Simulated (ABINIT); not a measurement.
The system is HfSeS.

```xyz
3
Lattice="3.7020 0.0000 0.0000 -1.8510 3.2061 0.0000 0.0000 0.0000 6.2832" Properties=species:S:1:pos:R:3 pbc="T T T"
Hf    0.0000    0.0000    6.2085
Se    0.0000    2.1374    1.5236
S     1.8510    1.0687    4.8342
```

The cell comes from a database or a generator and needn't be the stable form of this composition.

* Program: ABINIT 10.8.3 (patched build)
* Task: single point
* Functional: PBE
* Potentials or basis: JTH PAW PBE v2.0
* Cutoff: 544 eV
* k mesh: 8 × 8 × 5
* Occupations: fermi-dirac, width 0.05 eV
* Spin: no spin polarisation

On this cell: pressure 1.5 GPa; largest force 0.266 eV/Å; band gap on the k mesh 0.82 eV, indirect (least direct gap 1.65 eV).

The same run follows on a disturbed copy (atoms moved at random, drawn with an rms of 0.05 Å):

```
Hf Se S
1.0
     3.70204    0.00000    0.00000
    -1.85102    3.20606    0.00000
     0.00000    0.00000    6.28316
Hf Se S
1 1 1
Cartesian
  0.0008 0.0022 6.1880
  0.0045 2.1731 1.5535
  1.8939 1.1171 4.7838
```

Question: What changes?

Answer: The energy moves by +2.4 meV/atom; pressure -0.4 GPa; largest force 0.298 eV/Å; band gap on the k mesh 0.66 eV, indirect (least direct gap 1.60 eV).

Forces on the atoms (eV/Å):
```
Hf   0.072  0.124  0.119
Se   0.090  0.006 -0.284
S   -0.163 -0.131  0.165
```

Stress tensor (GPa, compression positive):
```
-0.53 -0.27  0.80
-0.27 -0.17  0.42
 0.80  0.42 -0.62
```

Caveats: spin-orbit coupling is left out, which moves the levels of the heavy elements; an odd mesh through Γ misses points on the zone boundary, where band edges often lie; this functional lacks dispersion, which binds the layers, so the pressure and a relaxed spacing across them are unreliable (some runs).

Cost: of two timed runs behind this (PBE single point; inputs of 3 atoms), the shorter took 49 s of wall time and the longer 3.1 min, on one thread of Arm Neoverse V2. Launch command: `abinit run.abi > log 2>&1`. The hosts were shared, so the times are rough.
